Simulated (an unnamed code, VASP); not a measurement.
## K: VASP beside the unnamed code

```
K
1.0
    10.28796    0.03616   -0.03631
     0.03616    9.82719   -0.07010
    -0.01558   -0.03008    4.34617
K
1
Direct
  0.00350 0.00029 0.00181
```

Change from the starting cell: cell strained at random at fixed volume.

Alike in both runs: task single point; functional PBE; k mesh 3 × 3 × 6; occupations fermi-dirac, width 0.05 eV; no spin polarisation.

```csv
,VASP,unnamed code
version,VASP 6.6.1,unnamed code
potentials or method,"VASP PAW PBE potentials, release 64 (K_sv)",unnamed-code PAW
plane-wave cutoff (eV),520,420
valence electrons in the cell,9,9
```

```csv
,VASP,unnamed code,unnamed code less VASP
gap on the k mesh at the Fermi level (eV),none,none,-
pressure (GPa),0.0,0.0,0.00
```

A gap of «none» marks a metal or a gap that the smearing closes.

Cost of the runs:

- unnamed code: 3.8 s of wall time on 2 threads of an Arm Neoverse V1, started by `dft run input.yaml --threads 2 --pin off --max-ram 5120MiB --backend cpu --events-out ev --progress --plain --runs-dir out`.

Each run was timed once on a shared host, so it is rough. A run may also have computed things that aren't shown. The unnamed code was a development build. These times show the scale of the cost.
